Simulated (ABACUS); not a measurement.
# PbO (Litharge) (P4/nmm) in ABACUS: a series of runs

One crystal, PbO (Litharge), is run at these levels: PBE; tasks: single point.

Everything below comes from runs of ABACUS 3.10.1. Logs are shortened: lines on timing, memory, paths and dates and some standing lists are left out, and cuts for length are marked.

### Step 1. The undisturbed crystal

Symmetry: P4/nmm, No. 129, tetragonal system. Conventional cell: a = 3.990 Å, b = 3.990 Å, c = 5.010 Å, α = 90.00°, β = 90.00°, γ = 90.00°. Pb (site symmetry 4mm) has 4 O at 2.33 Å as nearest neighbours. O (site symmetry -4m2) has 4 Pb at 2.33 Å as nearest neighbours.

### Step 2. Single point, PBE (cell strained by -0.06 along c)

The input, run_abacus.py:

```python
"""ABACUS run from a structure file: ASE reads it, the script writes STRU, KPT and INPUT."""
import re
import subprocess
from ase.io import read
from ase.units import Bohr

atoms = read("PbO.cif")
atoms = atoms[(-atoms.numbers).argsort(kind="stable")]  # ABACUS lists atoms element by element
pseudo = {'Pb': 'Pb.upf', 'O': 'O.upf'}
orbital = {}
magmoms = None
kmesh = [5, 5, 4]
params = {
    'suffix': 'PbO',
    'calculation': 'scf',
    'basis_type': 'pw',
    'pseudo_dir': './',
    'symmetry': 1,
    'dft_functional': 'pbe',
    'ecutwfc': 84,
    'pseudo_rcut': 7,
    'nspin': 1,
    'nbands': 24,
    'ks_solver': 'dav',
    'smearing_method': 'fd',
    'smearing_sigma': 0.00367493,
    'scf_thr': 1e-08,
    'scf_nmax': 100,
    'mixing_type': 'broyden',
    'mixing_beta': 0.7,
    'cal_force': 1,
    'cal_stress': 1,
    'out_chg': 1,
    'out_pot': 2,
    'out_elf': 1,
}

symbols = atoms.get_chemical_symbols()
elements = list(dict.fromkeys(symbols))
lines = ["ATOMIC_SPECIES"] + [f"{e} {atoms.get_masses()[symbols.index(e)]:.4f} {pseudo[e]}" for e in elements]
if orbital:
    lines += ["", "NUMERICAL_ORBITAL"] + [orbital[e] for e in elements]
lines += ["", "LATTICE_CONSTANT", f"{1 / Bohr:.10f}", "", "LATTICE_VECTORS"]
lines += [" ".join(f"{x:.10f}" for x in v) for v in atoms.cell]
lines += ["", "ATOMIC_POSITIONS", "Direct"]
for e in elements:
    lines += ["", e, "0.0", str(symbols.count(e))]
    for i, p in enumerate(atoms.get_scaled_positions(wrap=False)):
        if symbols[i] == e:
            mag = "" if magmoms is None else " mag " + " ".join(str(x) for x in (magmoms[i] if isinstance(magmoms[i], list) else [magmoms[i]]))
            lines.append(" ".join(f"{x:.10f}" for x in p) + " 1 1 1" + mag)
open("STRU", "w").write("\n".join(lines) + "\n")
open("KPT", "w").write("K_POINTS\n0\nGamma\n%d %d %d 0 0 0\n" % tuple(kmesh))
open("INPUT", "w").write("INPUT_PARAMETERS\n" + "".join(f"{k:<20s}{v}\n" for k, v in params.items()))

done = subprocess.run(['mpirun', '-np', '4', 'abacus'])
if done.returncode:
    raise SystemExit(done.returncode)
log = open("OUT.PbO/running_scf.log").read()
print("final energy (eV):", re.findall(r"FINAL_ETOT_IS (\S+)", log))
```

The input, PbO.cif:

```cif
data_PbO
_cell_length_a 3.99000000
_cell_length_b 3.99000000
_cell_length_c 4.70940000
_cell_angle_alpha 90.00000000
_cell_angle_beta 90.00000000
_cell_angle_gamma 90.00000000
_space_group_name_H-M_alt 'P1'
_space_group_name_Hall 'P 1'
_space_group_IT_number 1
loop_
_space_group_symop_operation_xyz
'x,y,z'
loop_
_atom_site_label
_atom_site_type_symbol
_atom_site_symmetry_multiplicity
_atom_site_Wyckoff_symbol
_atom_site_fract_x
_atom_site_fract_y
_atom_site_fract_z
_atom_site_occupancy
Pb1 Pb 1 a 0.5000000000 0.0000000000 0.7600000000 1
Pb2 Pb 1 a 0.0000000000 0.5000000000 0.2400000000 1
O1 O 1 a 0.5000000000 0.5000000000 0.0000000000 1
O2 O 1 a 0.0000000000 0.0000000000 0.0000000000 1
```

Potentials or basis: PseudoDojo NC SR 0.4.1 PBE standard, plane waves.

Started as:

```console
> OMP_NUM_THREADS=1 python run_abacus.py > log
```

running log:

```text
ABACUS v3.10.1

               Atomic-orbital Based Ab-initio Computation at UStc

 ------------------------------------------------------------------------------------

 READING GENERAL INFORMATION
                           global_out_dir = OUT.PbO/
                           global_in_card = INPUT
                               pseudo_dir = ./
                              orbital_dir =
                                    DSIZE = 4
                                    GSIZE = 1

 READING UNITCELL INFORMATION
                                    ntype = 2
                  lattice constant (Bohr) = 1.88973
              lattice constant (Angstrom) = 1

 READING ATOM TYPE 1
                               atom label = Pb
                      L=0, number of zeta = 1
                      L=1, number of zeta = 1
                      L=2, number of zeta = 1
             number of atom for this type = 2

 READING ATOM TYPE 2
                               atom label = O
                      L=0, number of zeta = 1
                      L=1, number of zeta = 1
                      L=2, number of zeta = 1
             number of atom for this type = 2

                        TOTAL ATOM NUMBER = 4
DIRECT COORDINATES
    atom                   x                   y                   z     mag                  vx                  vy                  vz
taud_Pb1            0.5000000000        0.0000000000        0.7600000000  0.0000        0.0000000000        0.0000000000        0.0000000000
taud_Pb2            0.0000000000        0.5000000000        0.2400000000  0.0000        0.0000000000        0.0000000000        0.0000000000
taud_O1            0.5000000000        0.5000000000        0.0000000000  0.0000        0.0000000000        0.0000000000        0.0000000000
taud_O2            0.0000000000        0.0000000000        0.0000000000  0.0000        0.0000000000        0.0000000000        0.0000000000

                          Volume (Bohr^3) = 505.95
                             Volume (A^3) = 74.974

 Lattice vectors: (Cartesian coordinate: in unit of a_0)
                +3.99                  +0                  +0
                   +0               +3.99                  +0
                   +0                  +0             +4.7094
 Reciprocal vectors: (Cartesian coordinate: in unit of 2 pi/a_0)
            +0.250627                  -0                  +0
                   -0           +0.250627                  -0
                   +0                  -0           +0.212341
 The esolver type has been set to : ksdft_pw

                PAO radial cut off (Bohr) = 7

 Read in pseudopotential file is Pb.upf
                     pseudopotential type = NC
          exchange-correlation functional = PBE
                 nonlocal core correction = 1
                        valence electrons = 14
                                     lmax = 2
                           number of zeta = 3
                     number of projectors = 6
                           L of projector = 0
                           L of projector = 0
                           L of projector = 1
                           L of projector = 1
                           L of projector = 2
                           L of projector = 2
                PAO radial cut off (Bohr) = 7

 Read in pseudopotential file is O.upf
                     pseudopotential type = NC
          exchange-correlation functional = PBE
                 nonlocal core correction = 1
                        valence electrons = 6
                                     lmax = 2
                           number of zeta = 2
                     number of projectors = 5
                           L of projector = 0
                           L of projector = 0
                           L of projector = 1
                           L of projector = 1
                           L of projector = 2
     initial pseudo atomic orbital number = 26

 SETUP THE ELECTRONS NUMBER
            electron number of element Pb = 14
      total electron number of element Pb = 28
             electron number of element O = 6
       total electron number of element O = 12
            AUTOSET number of electrons:  = 40
                           occupied bands = 20
                                   NBANDS = 24
                                   NLOCAL = 36

%%%%%%%%%%%%%%%%%%%%%%%%%%%%%%%%%%%%%%%%%%%%%%%%%%%%%%%%%%%%%%%%%%%%%%%%%%%%%%%%%%%%%%%%%%%%%%%%%%%%%%%%%%
 Warning: the number of valence electrons in pseudopotential > 4 for Pb: [Xe] 4f14 5d10 6s2 6p2
 Pseudopotentials with additional electrons can yield (more) accurate outcomes, but may be less efficient.
 If you're confident that your chosen pseudopotential is appropriate, you can safely ignore this warning.
[... 66 lines left out ...]
                                       S4 = 2
                                       S6 = 0
                              POINT GROUP = D_2d
               POINT GROUP IN SPACE GROUP = D_4h

 SETUP K-POINTS
                                    nspin = 1
                   Input type of k points = Monkhorst-Pack(Gamma)
                                   nkstot = 100
                       right hand lattice = 1
(for reciprocal lattice: )
                             BRAVAIS TYPE = 5
                     BRAVAIS LATTICE NAME = 05. Tetrogonal P (simple)
                                    ibrav = 5
                       right hand lattice = 1
(for k-lattice: )
                             BRAVAIS TYPE = 5
                     BRAVAIS LATTICE NAME = 05. Tetrogonal P (simple)
                                    ibrav = 5
                       right hand lattice = 1
                        ROTATION MATRICES = 16
                               nkstot_ibz = 18
K-POINTS REDUCTION ACCORDING TO SYMMETRY
     IBZ    DIRECT_X    DIRECT_Y    DIRECT_Z  WEIGHT  ibz2bz
       1  0.00000000  0.00000000  0.00000000  0.0100       0
       2  0.20000000  0.00000000  0.00000000  0.0400       1
       3  0.40000000  0.00000000  0.00000000  0.0400       2
       4  0.20000000  0.20000000  0.00000000  0.0400       6
       5  0.40000000  0.20000000  0.00000000  0.0800       7
       6  0.40000000  0.40000000  0.00000000  0.0400      12
[... 10 lines left out ...]
      17  0.40000000  0.20000000  0.50000000  0.0800      57
      18  0.40000000  0.40000000  0.50000000  0.0400      62

                               nkstot now = 18
[... K-POINTS DIRECT COORDINATES: 18 rows ...]

           k-point number in this process = 18
       minimum distributed K point number = 18
[... stars of the k points ...]

[... K-POINTS CARTESIAN COORDINATES: 18 rows ...]

[... K-POINTS DIRECT COORDINATES: 18 rows ...]

 SETUP PLANE WAVES FOR WAVE FUNCTIONS
     energy cutoff for wavefunc (unit:Ry) = 84
              fft grid for wave functions = [ 45, 45, 54 ]
                    number of plane waves = 7983
                         number of sticks = 437

 PARALLEL PW FOR WAVE FUNCTIONS
     PROC   COLUMNS(POT)             PW
        1            110           1996
        2            108           1996
        3            110           1996
        4            109           1995
 --------------- sum -------------------
        4            437           7983

 SETUP NONLOCAL PSEUDOPOTENTIALS IN PLANE WAVE BASIS
 Pb non-local projectors:
 projector 1 L=0
 projector 2 L=0
 projector 3 L=1
 projector 4 L=1
 projector 5 L=2
 projector 6 L=2
 O non-local projectors:
 projector 1 L=0
 projector 2 L=0
 projector 3 L=1
 projector 4 L=1
 projector 5 L=2
      TOTAL NUMBER OF NONLOCAL PROJECTORS = 62

 Init Non-Local PseudoPotential table :
 Init Non-Local-Pseudopotential done.

                                     npwx = 1651

 Make real space PAO into reciprocal space.
       max mesh points in Pseudopotential = 701
     dq(describe PAO in reciprocal space) = 0.01
                                    max q = 1104

 number of pseudo atomic orbitals for Pb is 3
WARNING: norm of atomic wavefunction # 2 of atomic type Pb is 0.999889, renormalized
WARNING: norm of atomic wavefunction # 3 of atomic type Pb is 0.990033, renormalized

 number of pseudo atomic orbitals for O is 2
WARNING: norm of atomic wavefunction # 2 of atomic type O is 0.999977, renormalized

 -------------------------------------------
 SELF-CONSISTENT
 -------------------------------------------
                                 init_chg = atomic

 PW ALGORITHM --------------- ION=   1  ELEC=   1--------------------------------

 Density error is 1.32879396821
                          Error Threshold = 0.01
----------------------------------------------------------
     Energy           Rydberg                 eV
----------------------------------------------------------
 E_KohnSham     -347.0557837166      -4721.9361824009
 E_Harris       -340.5325943151      -4633.1836374083
 E_Fermi        0.7122683095         9.6909075144
----------------------------------------------------------
[... 87 lines left out ...]
 Density error is 5.47998904364e-09
                          Error Threshold = 1.23580616164e-10
----------------------------------------------------------
     Energy           Rydberg                 eV
----------------------------------------------------------
 E_KohnSham     -347.6591701141      -4730.1456755026
 E_KS(sigma->0) -347.6591701139      -4730.1456754998
 E_Harris       -347.6595753614      -4730.1511891761
 E_band         -4.3933027518        -59.7739504634
 E_one_elec     -94.2006332328       -1281.6653671736
 E_Hartree      77.0881613602        1048.8382428422
 E_xc           -96.8828566988       -1318.1588896213
 E_Ewald        -233.6638415423      -3179.1596615442
 E_entropy(-TS) -0.0000000004        -0.0000000057
 E_descf        0.0000000000         0.0000000000
 E_exx          0.0000000000         0.0000000000
 E_Fermi        0.7717774305         10.5005706428
----------------------------------------------------------

 charge density convergence is achieved
 final etot is -4730.1456755 eV
 EFERMI = 10.500570643 eV
The vacuum level is 11.020030906 eV

 STATE ENERGY(eV) AND OCCUPATIONS    NSPIN == 1
 1/18 kpoint (Cartesian) = 0.0000 0.0000 0.0000 (1645 pws)
       1       -8.91869      0.0200000
       2       -8.38498      0.0200000
       3       -6.37587      0.0200000
       4       -6.37587      0.0200000
       5       -6.31452      0.0200000
       6       -6.22756      0.0200000
[... 146 lines left out ...]
      23        15.1784    1.86918e-42
      24        15.4349    1.10623e-44

[... levels at 12 further k points ...]

------------------------------------------------------------------------------------------
 TOTAL-FORCE (eV/Angstrom)
------------------------------------------------------------------------------------------
                       Pb1         0.0000000000         0.0000000000        -1.0982115141
                       Pb2         0.0000000000         0.0000000000         1.0982115141
                        O1         0.0000000000         0.0000000000         0.0000000000
                        O2         0.0000000000         0.0000000000         0.0000000000
------------------------------------------------------------------------------------------

----------------------------------------------------------------
 TOTAL-STRESS (KBAR)
----------------------------------------------------------------
        90.0883347706         0.0000000000         0.0000000000
         0.0000000000        90.0883347706        -0.0000000000
         0.0000000000        -0.0000000000        88.0672552471
----------------------------------------------------------------
 TOTAL-PRESSURE: 89.414642 KBAR

 --------------------------------------------
 !FINAL_ETOT_IS -4730.1456755026238170 eV
 --------------------------------------------
```

It took 20 s on 4 MPI ranks of Intel Xeon Platinum 8259CL at 2.50GHz (Skylake/Cascade Lake), shared host; peak memory 0.36 GiB.

Results:

```
Free energy            : -4730.1457 eV
Pressure               : 8.9 GPa
Largest force          : 1.098 eV/Å
Band gap on the k mesh : 1.72 eV, indirect (least direct gap 2.26 eV)
```

Forces on the atoms (eV/Å):
```
Pb   0.000  0.000 -1.098
Pb   0.000  0.000  1.098
O    0.000  0.000  0.000
O    0.000  0.000  0.000
```

Stress tensor (GPa, compression positive):
```
9.01 0.00 0.00
0.00 9.01 0.00
0.00 0.00 8.81
```

Levels at points of the mesh, in eV from the valence-band top:
| k point | band 16 | band 17 | band 18 | band 19 | band 20 | band 21 | band 22 | band 23 | band 24 |
| --- | --- | --- | --- | --- | --- | --- | --- | --- | --- |
| (0.00, 0.00, 0.00) | -4.50 | -1.85 | -1.85 | -1.72 | -0.05 | 2.64 | 5.72 | 5.72 | 6.01 |
| (0.00, 0.00, 0.50) | -3.93 | -1.88 | -1.88 | -1.79 | -0.66 | 1.83 | 3.96 | 3.96 | 4.05 |

Caveat: spin-orbit coupling is left out, which as a rule narrows the gap of such compounds by several tenths of an eV; an odd mesh through Γ misses points on the zone boundary, where band edges often lie; forces of over 1 eV/Å show positions far from the minimum, so gaps and moduli don't describe the material at rest.

### Step 3. Single point, PBE (cell strained by -0.03 along c)

run_abacus.py: that of step 2 with these lines changed.

```diff
@@ -32,5 +32,3 @@
     'cal_stress': 1,
-    'out_chg': 1,
-    'out_pot': 2,
-    'out_elf': 1,
+    'kpar': 4,
 }
```

PbO.cif: that of step 2 with these lines changed.

```diff
@@ -3,3 +3,3 @@
 _cell_length_b 3.99000000
-_cell_length_c 4.70940000
+_cell_length_c 4.85970000
 _cell_angle_alpha 90.00000000
```

Potentials or basis: PseudoDojo NC SR 0.4.1 PBE standard, plane waves.

Started as:

```console
> OMP_NUM_THREADS=1 python run_abacus.py > log
```

Wall time 19 s (4 MPI ranks of Intel Xeon Platinum 8259CL at 2.50GHz (Skylake/Cascade Lake), shared host); peak memory 0.56 GiB.

It converged, with:

```
Free energy            : -4730.2534 eV
Pressure               : 6.0 GPa
Largest force          : 0.578 eV/Å
Band gap on the k mesh : 1.68 eV, indirect (least direct gap 2.34 eV)
```

Forces in eV/Å, atoms in the order of the input:
```
Pb   0.000  0.000 -0.578
Pb   0.000  0.000  0.578
O    0.000  0.000  0.000
O    0.000  0.000  0.000
```

Stress tensor (GPa, compression positive):
```
6.26 0.00 0.00
0.00 6.26 0.00
0.00 0.00 5.59
```

Levels at points of the mesh, in eV from the valence-band top:
```tsv
k point	band 18	band 19	band 20	band 21	band 22	band 23
(0.00, 0.00, 0.00)	-1.69	-1.67	0.00	2.53	5.63	5.63
(0.00, 0.00, 0.50)	-1.72	-1.72	-0.79	1.95	3.96	3.96
```

Caveat: spin-orbit coupling is left out, which as a rule narrows the gap of such compounds by several tenths of an eV; an odd mesh through Γ misses points on the zone boundary, where band edges often lie.
